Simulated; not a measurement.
**ScF3: the gap against volume**

ScF3, Pm-3m, a = 4.031 Å. The structure is a COD entry; whether it is the stable form wasn't checked. The program: r2SCAN, PAW, 500 eV, Γ-centred 6×6×6 mesh on 4 atoms, Gaussian smearing 0.02 eV; no spin polarisation. Shape and atoms are relaxed at each volume; x = ln(V/V0) with V0 = 16.372 Å³/atom. The gap is read at the mesh points alone.

| x | gap y (eV) |
| --- | --- |
| -0.0619 | 7.325 |
| -0.0305 | 7.151 |
| 0.0000 | 6.981 |
| 0.0296 | 6.814 |
| 0.0583 | ? |

**Question.** Fit a straight line to the other rows, give the volume deformation potential of the gap and its pressure coefficient, and predict the missing gap. B0 = 98.4 GPa.

**Answer.** Means x = -0.01570, y = 7.0678; Σ(Δx)² = 0.004652, ΣΔxΔy = -0.02597; the slope is their ratio. y = 6.9801 − 5.5833 x. The slope is the deformation potential a = dE_g/d ln V = -5.58 eV, and dE_g/dP = −a/B0 = 56.7 meV/GPa. At x = 0.0583 the fit asked for gives 6.655 eV. The run gave 6.650 eV, so the fit is 0.005 eV too high, a small miss on the scale of the series. The form still works here, 31 % of the fitted range beyond its end.

Semilocal functionals give gaps under the measured ones; changes of the gap mostly carry over better.

Wall time of the runs with 4 atoms in the input, where recorded: r2SCAN fixed-volume relaxation (4 runs), 22 to 27 s each; r2SCAN cell relaxation, 45 s. They ran on one thread of Arm Neoverse V1. The times give a sense of scale, and aren't a controlled comparison. The hosts were shared, so the times are rough. The program was a development build.
